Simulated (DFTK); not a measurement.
The system is CaF2.

```xyz
3
Lattice="3.7496 0.0000 0.0000 0.0000 3.7496 0.0000 0.0000 0.0000 3.0229" Properties=species:S:1:pos:R:3 pbc="T T T"
Ca    0.0000    0.0000    1.5114
F     1.8748    0.0000    0.0000
F     0.0000    1.8748    0.0000
```

The cell comes from a database or a generator and needn't be the stable form of this composition.

- Program: DFTK 0.8.2
- Task: single point
- Functional: PBEsol
- Potentials or basis: dojo.nc.sr.pbesol.v0_4_1.standard.upf (PBEsol)
- Cutoff: 1143 eV
- k mesh: 7 × 7 × 9
- Occupations: fermi-dirac, width 0.05 eV
- Spin: no spin polarisation

On this cell: pressure -4.1 GPa; largest force under 0.003 eV/Å; band gap on the k mesh 5.11 eV, indirect (least direct gap 5.66 eV).

The same run follows on a disturbed copy (atoms moved at random, drawn with an rms of 0.05 Å):

```
Ca F
1.0
     3.74957    0.00000    0.00000
     0.00000    3.74957    0.00000
     0.00000    0.00000    3.02289
Ca F
1 2
Direct
  0.99767 0.00677 0.51218
  0.49750 0.98935 0.00991
  0.01195 0.50573 0.00028
```

Q: What changes?

A: The energy moves by +4.4 meV/atom; pressure -4.1 GPa; largest force 0.288 eV/Å; band gap on the k mesh 5.11 eV, indirect (least direct gap 5.65 eV).

Forces on the atoms (eV/Å):
```
Ca   0.046 -0.061 -0.047
F    0.161  0.238  0.030
F   -0.206 -0.177  0.016
```

Stress tensor (GPa, compression positive):
```
-3.95  0.11  0.02
 0.11 -3.92  0.03
 0.02  0.03 -4.39
```

Caveats: an odd mesh through Γ misses points on the zone boundary, where band edges often lie.

Of two timed runs behind this (PBEsol single point; inputs of 3 atoms), the shorter took 2.1 min of wall time and the longer 17 min, on one thread of AMD EPYC 9R45 (Zen 5) or Intel Xeon 6975P-C (Granite Rapids). Launch command: `julia --threads=1 run.jl`. The hosts were shared, so the times are rough.
